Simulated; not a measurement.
Runs of the program on Br. The structure is tetragonal, space group I4/mmm (No. 139). Conventional cell: a = 2.847 Å, b = 2.847 Å, c = 7.155 Å, α = 90.00°, β = 90.00°, γ = 90.00°. Br (site symmetry 4/mmm) is surrounded by 4 Br at 2.85 Å.

```csv
level,gap on the mesh (eV),pressure (GPa),relaxed volume (Å³/atom)
RPBE,none,0.0,44.26
LDA,none,0.0,26.38
BLYP,none,0.0,(a)
revPBE,none,0.0,(b)
PBEsol,none,0.0,29.06
```

Alike in all rows: task relaxation of cell and atoms; potentials or basis built-in PAW; no spin polarisation; cell relaxed; k mesh 13 × 13 × 13; cutoff (eV) 420; smearing fermi-dirac 0.05 eV.

Task: Estimate the missing entries.

Result: (a) 53.70; (b) 46.80.

Caveats: the plane-wave basis is chosen anew once the cell has moved, so the energies of steps on either side of that aren't comparable; an odd number of electrons without spin polarisation forces a metal; a magnetic or distorted state may lie lower; the PAW data sets come from PBE, with cores solved anew for the run's functional, which leaves a small shift of forces and pressure; the volume moved by over 15 % (some runs).

A k mesh can miss the band edges, and the runs leave out spin-orbit coupling on Br.

A gap of «none» marks a metal or a gap under the smearing width.

Wall-clock times: LDA cell relaxation, 11 s; PBEsol cell relaxation, 13 s; RPBE cell relaxation, 40 s; revPBE cell relaxation, 54 s; BLYP cell relaxation, 57 s. They ran on 2 threads of Arm Neoverse V1. This isn't a like-for-like benchmark. The hosts were shared, and the program was a development build.
